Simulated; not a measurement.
## What DFT gives for SbPdSe

```xyz
12
Lattice="6.3440 0.0000 0.0000 0.0000 6.3440 0.0000 0.0000 0.0000 6.3440" Properties=species:S:1:pos:R:3 pbc="T T T"
Pd    1.6107    4.7333    1.5613
Pd    1.5613    1.6107    4.7333
Pd    4.7827    4.7827    4.7827
Pd    4.7333    1.5613    1.6107
Sb    0.8042    0.8042    0.8042
Sb    2.3678    5.5398    3.9762
Sb    3.9762    2.3678    5.5398
Sb    5.5398    3.9762    2.3678
Se    4.0114    5.5046    0.8394
Se    5.5046    0.8394    4.0114
Se    0.8394    4.0114    5.5046
Se    2.3326    2.3326    2.3326
```

The numbers come from plane-wave PAW DFT: LDA, no spin polarisation, 420 eV, 6×6×6 Γ-centred k points, fermi-dirac occupations (width 0.1 eV). Nothing was relaxed.

(1) Which atom feels the largest force, and which way?

(2) Is there a gap?

(3) Is the cell too large or too small?

(4) Describe some of the short contacts.

(5) What is the formation energy?

Origin: a database entry at a rescaled volume. Caveats: many states at the Fermi level without spin polarisation, so a magnetic state may lie lower.

It took 7.3 min on 1 thread of Arm Neoverse V1, with other jobs on the host, peak memory 1.3 GiB, starting from a saved density. The time holds forces, stress, Bader, DOS, bands, ELF.

Answers

(1) The largest is on Se9 (and as large on other atoms): 0.12 eV/Å, components (-0.07, 0.07, -0.07). It makes 78° with the line to a nearest neighbour, Pd3 at 2.62 Å.

(2) It is a metal, with about 5 states/eV a cell as the mean within 0.25 eV of the Fermi level, mostly Pd d (32 %), Se p (31 %) and Sb p (24 %).

(3) The pressure is -3.5 GPa (compression positive), so with the atoms held at these fractions the cell would first shrink.

(4) Pd–Se at 2.62 Å: least valence density 0.40 e/Å³ and ELF 0.26 there. Sb–Se at 2.65 Å: least valence density 0.45 e/Å³ and ELF 0.56 there. Pd–Sb at 2.66 Å: least valence density 0.43 e/Å³ and ELF 0.44 there. Both are smooth PAW fields, read partly inside the augmentation spheres.

(5) -0.44 eV an atom against the elements' usual phases (free molecules for gases, crystals otherwise, with no correction for O₂ or N₂), so it is bound against them; other compounds may still compete. Relaxing would lower it.
